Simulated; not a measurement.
Run this with the DFT code, driven from Python and show what comes out.

`convert_nbpd3.py`:
```python
"""Chain to YAML and back, for NbPd3."""

from pathlib import Path

import dft as az
from ase import Atoms

FUNCTIONAL = "PBE"
SMEARING = "fermi_dirac"
SIGMA = 0.1

atoms = Atoms(
    ["Nb", "Pd", "Pd", "Pd"],
    scaled_positions=[
        (0.0, 0.0, 0.0),
        (0.75, 0.25, 0.5),
        (0.25, 0.75, 0.5),
        (0.5, 0.5, 0.0),
    ],
    cell=[
        (-1.935, 1.935, 3.98),
        (1.935, -1.935, 3.98),
        (1.935, 1.935, -3.98),
    ],
    pbc=True,
)
system = az.Crystal.from_ase(atoms)

base = (
    system.calculation()
    .functional(FUNCTIONAL)
    .kpoints(9)
    .occupations(SMEARING, width=SIGMA)
    .optics(broadening_width=0.1)
)
Path("written.yaml").write_text(base.to_yaml())
back = az.Calculation.from_yaml("written.yaml")
print(back.to_python())
print("same input:", back.to_yaml() == base.to_yaml())
```

Running `python convert_nbpd3.py` prints:
```text
(
    az.Lattice.of(((-1.935, 1.935, 3.98), (1.935, -1.935, 3.98), (1.935, 1.935, -3.98)))
    .atom("Nb", (0.0, 0.0, 0.0))
    .atom("Pd", (0.75, 0.25000000000000006, 0.5))
    .atom("Pd", (0.25, 0.75, 0.5))
    .atom("Pd", (0.5, 0.5, 0.0))
    .calculation()
    .kpoints(9, 9, 9)
    .functional("pbe")
    .occupations(method="fermi_dirac", width=0.1)
    .optics(broadening_width=0.1)
)

same input: True
```

`written.yaml`, as written:
```yaml
crystal:
  lattice:
    - [-1.935, 1.935, 3.98]
    - [1.935, -1.935, 3.98]
    - [1.935, 1.935, -3.98]
  atoms:
    - { symbol: Nb, position: [0.0, 0.0, 0.0] }
    - { symbol: Pd, position: [0.75, 0.25000000000000006, 0.5] }
    - { symbol: Pd, position: [0.25, 0.75, 0.5] }
    - { symbol: Pd, position: [0.5, 0.5, 0.0] }
kpoints:
  mp_grid:
    grid: [9, 9, 9]
hamiltonian:
  xc: pbe
scf:
  occupations:
    method: fermi_dirac
    width: 0.1
output:
  optics:
    sigma: 0.1
```

The input is only written out: it wasn't run, and its settings aren't tested.

Cost: the run behind this (4 atoms in its input) took 0.4 s of wall time on one thread of Arm Neoverse V2. The host was shared with other jobs. The program was a development build.
